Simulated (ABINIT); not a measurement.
# HgF2 (Fm-3m) in ABINIT: reference runs

How does HgF2 come out in PBE? The cell is run as given and disturbed.

Everything below comes from runs of ABINIT 10.8.3 (patched build). Logs are shortened: lines on timing, memory, paths and dates and some standing lists are left out, and cuts for length are marked. The log counts tension as positive stress, the text compression.

## Step 1: The crystal as given

The structure is cubic, space group Fm-3m (No. 225). The conventional cell has a = 5.540 Å, b = 5.540 Å, c = 5.540 Å, α = 90.00°, β = 90.00°, γ = 90.00°. Hg (site symmetry m-3m) is surrounded by 8 F at 2.40 Å. F (site symmetry -43m) is surrounded by 4 Hg at 2.40 Å.

## Step 2: Single point, PBE

Contents of run.abi:

```
pp_dirpath "./"
pseudos "Hg.GGA_PBE-JTH.xml, F.GGA_PBE-JTH.xml"

structure "poscar:POSCAR"
natom 3

ecut 625.861884 eV
pawecutdg 45.0

kptopt 1
ngkpt 8 8 8
nshiftk 1
shiftk 0.0 0.0 0.0

ixc 11

nband 17
occopt 3
tsmear 0.05 eV

nstep 100
tolvrs 1.0e-9

iomode 3
prtwf 0
prteig 0
prtebands 0
enunit 1
prtden 1
prtvha 1
prtvclmb 1
prtpot 1
```

Contents of POSCAR:

```
HgF2
1.0
    0.0000000000      2.7700000000      2.7700000000
    2.7700000000      0.0000000000      2.7700000000
    2.7700000000      2.7700000000      0.0000000000
Hg F
1 2
Direct
    0.0000000000      0.0000000000      0.0000000000  Hg
    0.7500000000      0.7500000000      0.7500000000  F
    0.2500000000      0.2500000000      0.2500000000  F
```

Potentials or basis: JTH PAW PBE v2.0.

Started as:

```sh
$ abinit run.abi > log 2>&1
```

run.abo:

```text
.Version 10.8.3 of ABINIT
 Symmetries : space group Fm -3 m (#225); Bravais cF (face-center cubic)
================================================================================
 Values of the parameters that define the memory need of the present run
     intxc =       0    ionmov =       0      iscf =      17    lmnmax =      18
     lnmax =       6     mgfft =      32  mpssoang =       3    mqgrid =    3001
     natom =       3  nloc_mem =       2    nspden =       1   nspinor =       1
    nsppol =       1      nsym =      48    n1xccc =       1    ntypat =       2
    occopt =       3   xclevel =       2
       mpw =        1540          nfft =       32768          nkpt =          29
 PAW method is used; the additional fine FFT grid is defined by:
   mgfftf=        48    nfftf =    110592
================================================================================
================================================================================

--------------------------------------------------------------------------------
------------- Echo of variables that govern the present computation ------------
--------------------------------------------------------------------------------
 -outvars: echo values of preprocessed input variables --------
            acell      1.0000000000E+00  1.0000000000E+00  1.0000000000E+00 Bohr
              amu      2.00590000E+02  1.89984032E+01
             ecut      2.30000000E+01 Hartree
           enunit           1
              ixc          11
         kptrlatt        8    0    0      0    8    0      0    0    8
          kptrlen      5.92220752E+01
            natom           3
            nband          17
            ngfft          32      32      32
          ngfftdg          48      48      48
             nkpt          29
            nstep         100
             nsym          48
           ntypat           2
           occopt           3
        pawecutdg      4.50000000E+01 Hartree
         pawxcdev           0
        prtebands           0
           prteig           0
           prtpot           1
         prtvclmb           1
           prtvha           1
            prtwf           0
            rprim      0.0000000000E+00  5.2345413688E+00  5.2345413688E+00
                       5.2345413688E+00  0.0000000000E+00  5.2345413688E+00
                       5.2345413688E+00  5.2345413688E+00  0.0000000000E+00
          spgroup         225
           tolvrs      1.00000000E-09
           tsmear      1.83746611E-03 Hartree
            typat      1  2  2
           useylm           1
           xangst      0.0000000000E+00  0.0000000000E+00  0.0000000000E+00
                       4.1550000000E+00  4.1550000000E+00  4.1550000000E+00
                       1.3850000000E+00  1.3850000000E+00  1.3850000000E+00
            xcart      0.0000000000E+00  0.0000000000E+00  0.0000000000E+00
                       7.8518120531E+00  7.8518120531E+00  7.8518120531E+00
                       2.6172706844E+00  2.6172706844E+00  2.6172706844E+00
             xred      0.0000000000E+00  0.0000000000E+00  0.0000000000E+00
                       7.5000000000E-01  7.5000000000E-01  7.5000000000E-01
                       2.5000000000E-01  2.5000000000E-01  2.5000000000E-01
            znucl       80.00000    9.00000

================================================================================

 chkinp: Checking input parameters for consistency.

================================================================================
== DATASET  1 ==================================================================

--- !DatasetInfo
iteration_state: {dtset: 1, }
dimensions: {natom: 3, nkpt: 29, mband: 17, nsppol: 1, nspinor: 1, nspden: 1, mpw: 1540, }
cutoff_energies: {ecut:  23.0, pawecutdg:  45.0, }
electrons: {nelect:   2.60000000E+01, charge:   0.00000000E+00, occopt:   3.00000000E+00, tsmear:   1.83746611E-03, }
meta: {optdriver: 0, ionmov: 0, optcell: 0, iscf: 17, paral_kgb: 0, }
...

 Exchange-correlation functional for the present dataset will be:
  GGA: Perdew-Burke-Ernzerhof functional - ixc=11
  J.P.Perdew, K.Burke, M.Ernzerhof, PRL 77, 3865 (1996)

 Real(R)+Recip(G) space primitive vectors, cartesian coordinates (Bohr,Bohr^-1):
 R(1)=  0.0000000  5.2345414  5.2345414  G(1)= -0.0955194  0.0955194  0.0955194
 R(2)=  5.2345414  0.0000000  5.2345414  G(2)=  0.0955194 -0.0955194  0.0955194
 R(3)=  5.2345414  5.2345414  0.0000000  G(3)=  0.0955194  0.0955194 -0.0955194
 Unit cell volume ucvol=  2.8685730E+02 bohr^3
 Angles (23,13,12)=  6.00000000E+01  6.00000000E+01  6.00000000E+01 degrees

 Coarse grid specifications (used for wave-functions):

 getcut: wavevector=  0.0000  0.0000  0.0000  ngfft=  32  32  32
         ecut(hartree)=     23.000   => boxcut(ratio)=   2.00229

 Fine grid specifications (used for densities):

 getcut: wavevector=  0.0000  0.0000  0.0000  ngfft=  48  48  48
         ecut(hartree)=     45.000   => boxcut(ratio)=   2.14722

[... 68 lines left out ...]
lattice_angles: [ 60.000,  60.000,  60.000, ] # degrees, (23, 13, 12)
lattice_volume:   2.8685730E+02
convergence: {deltae: -7.944E-12, res2:  7.279E-10, residm:  7.024E-06, diffor: null, }
etotal    :  -9.09855150E+01
entropy   :   0.00000000E+00
fermie    :   2.84513895E-02
cartesian_stress_tensor: # hartree/bohr^3
- [ -1.88426449E-04,   0.00000000E+00,   0.00000000E+00, ]
- [  0.00000000E+00,  -1.88426449E-04,   0.00000000E+00, ]
- [  0.00000000E+00,   0.00000000E+00,  -1.88426449E-04, ]
pressure_GPa:   5.5437E+00
xred      :
- [  0.0000E+00,   0.0000E+00,   0.0000E+00, Hg]
- [  7.5000E-01,   7.5000E-01,   7.5000E-01,  F]
- [  2.5000E-01,   2.5000E-01,   2.5000E-01,  F]
cartesian_forces: # hartree/bohr
- [ -3.34895478E-32,   3.34895478E-32,   3.34895478E-32, ]
- [  6.69790956E-32,  -6.69790956E-32,  -6.69790956E-32, ]
- [ -3.34895478E-32,   3.34895478E-32,   3.34895478E-32, ]
force_length_stats: {min:   5.80055983E-32, max:   1.16011197E-31, mean:   7.73407978E-32, }
...

 Integrated electronic density in atomic spheres:
 ------------------------------------------------
 Atom  Sphere_radius  Integrated_density
    1        2.40020          9.75903341
    2        1.40289          5.60972368
    3        1.40289          5.60972368

================================================================================

 ----iterations are completed or convergence reached----

 Mean square residual over all n,k,spin=   18.250E-09; max=  70.245E-07
 reduced coordinates (array xred) for    3 atoms
       0.000000000000      0.000000000000      0.000000000000
       0.750000000000      0.750000000000      0.750000000000
       0.250000000000      0.250000000000      0.250000000000
 rms dE/dt=  3.5060E-31; max dE/dt=  1.0518E-30; dE/dt below (all hartree)
    1       0.000000000000      0.000000000000      0.000000000000
    2       0.000000000000      0.000000000000      0.000000000000
    3       0.000000000000      0.000000000000      0.000000000000

 cartesian coordinates (angstrom) at end:
    1      0.00000000000000     0.00000000000000     0.00000000000000
    2      4.15500000000000     4.15500000000000     4.15500000000000
    3      1.38500000000000     1.38500000000000     1.38500000000000

 cartesian forces (hartree/bohr) at end:
    1     -0.00000000000000     0.00000000000000     0.00000000000000
    2      0.00000000000000    -0.00000000000000    -0.00000000000000
    3     -0.00000000000000     0.00000000000000     0.00000000000000
 frms,max,avg= 4.7361373E-32 6.6979096E-32   0.000E+00  0.000E+00  0.000E+00 h/b

 cartesian forces (eV/Angstrom) at end:
    1     -0.00000000000000     0.00000000000000     0.00000000000000
    2      0.00000000000000    -0.00000000000000    -0.00000000000000
    3     -0.00000000000000     0.00000000000000     0.00000000000000
 frms,max,avg= 2.4354197E-30 3.4442036E-30   0.000E+00  0.000E+00  0.000E+00 e/A
 length scales=  1.000000000000  1.000000000000  1.000000000000 bohr
              =  0.529177210544  0.529177210544  0.529177210544 angstroms
 Fermi (or HOMO) energy (eV) =   0.77420   Average Vxc (eV)=  -9.81949
 Eigenvalues (   eV  ) for nkpt=  29  k points:
 kpt#   1, nband= 17, wtk=  0.00195, kpt=  0.0000  0.0000  0.0000 (reduced coord)
 -20.88470  -19.96763   -4.92445   -4.92445   -4.92445   -3.05373   -3.05373   -1.24497
  -1.24497   -1.24497    0.22663    0.22663    0.22663    1.13700   12.06930   12.06930
  12.06930
 prteigrs : prtvol=0 or 1, do not print more k-points.

--- !EnergyTerms
iteration_state     : {dtset: 1, }
comment             : Components of total free energy in Hartree
kinetic             :  3.02320715027350E+01
hartree             :  2.24791470485178E+01
xc                  : -9.89325828269872E+00
Ewald energy        : -7.09604159136998E+01
psp_core            :  4.91281040562688E+00
local_psp           : -6.86365725395640E+01
PAW spherical_terms :  8.80729120163044E-01
internal            : -9.09854886589198E+01
'-kT*entropy'       : -1.13221466839578E-07
total_energy        : -9.09854887721413E+01
total_energy_eV     : -2.47584127775810E+03
...

--- !EnergyTermsDC
iteration_state     : {dtset: 1, }
comment             : '"Double-counting" decomposition of free energy'
band_energy         : -4.96207387227614E+00
Ewald energy        : -7.09604159136998E+01
psp_core            :  4.91281040562688E+00
xc_dc               : -1.98023710433102E+01
PAW spherical_terms : -1.73464486914188E-01
internal            : -9.09855149105735E+01
'-kT*entropy'       : -1.13221466839578E-07
total_energy_dc     : -9.09855150237949E+01
total_energy_dc_eV  : -2.47584199210199E+03
...

--- !EnergyTermsWithPAWCore
iteration_state     : {dtset: 1, }
comment             : 'Components of total free energy, including PAW core contributions'
Total energy        : -1.98224887019147E+04
Total energy DC     : -1.98224887281664E+04
Total energy (eV)   : -5.39397396424397E+05
Total energy DC (eV): -5.39397397138741E+05
...

 Cartesian components of stress tensor (hartree/bohr^3)
  sigma(1 1)= -1.88426449E-04  sigma(3 2)=  0.00000000E+00
  sigma(2 2)= -1.88426449E-04  sigma(3 1)=  0.00000000E+00
  sigma(3 3)= -1.88426449E-04  sigma(2 1)=  0.00000000E+00

-Cartesian components of stress tensor (GPa)         [Pressure=  5.5437E+00 GPa]
- sigma(1 1)= -5.54369751E+00  sigma(3 2)=  0.00000000E+00
- sigma(2 2)= -5.54369751E+00  sigma(3 1)=  0.00000000E+00
- sigma(3 3)= -5.54369751E+00  sigma(2 1)=  0.00000000E+00

== END DATASET(S) ==============================================================
================================================================================

 -outvars: echo values of variables after computation  --------
            acell      1.0000000000E+00  1.0000000000E+00  1.0000000000E+00 Bohr
           etotal     -9.0985515024E+01
            fcart     -3.3489547800E-32  3.3489547800E-32  3.3489547800E-32
                       6.6979095601E-32 -6.6979095601E-32 -6.6979095601E-32
                      -3.3489547800E-32  3.3489547800E-32  3.3489547800E-32
            rprim      0.0000000000E+00  5.2345413688E+00  5.2345413688E+00
                       5.2345413688E+00  0.0000000000E+00  5.2345413688E+00
                       5.2345413688E+00  5.2345413688E+00  0.0000000000E+00
           strten     -1.8842644864E-04 -1.8842644864E-04 -1.8842644864E-04
                       0.0000000000E+00  0.0000000000E+00  0.0000000000E+00
           xangst      0.0000000000E+00  0.0000000000E+00  0.0000000000E+00
                       4.1550000000E+00  4.1550000000E+00  4.1550000000E+00
                       1.3850000000E+00  1.3850000000E+00  1.3850000000E+00
             xred      0.0000000000E+00  0.0000000000E+00  0.0000000000E+00
                       7.5000000000E-01  7.5000000000E-01  7.5000000000E-01
                       2.5000000000E-01  2.5000000000E-01  2.5000000000E-01
 Calculation completed.
```

Wall time 32 s (1 thread of Intel Xeon Platinum 8488C (Sapphire Rapids), shared host); peak memory 0.15 GiB.

Results:

```
Free energy                                           : -2475.8420 eV
Pressure                                              : 5.5 GPa
Band gap on the k mesh                                : 0.91 eV, direct
Valence electrons inside the program's atomic spheres : Hg 9.76; F 5.61
```

Caveat: spin-orbit coupling is left out, which moves the levels of the heavy elements.

(Part 1 of 2 ends here.)
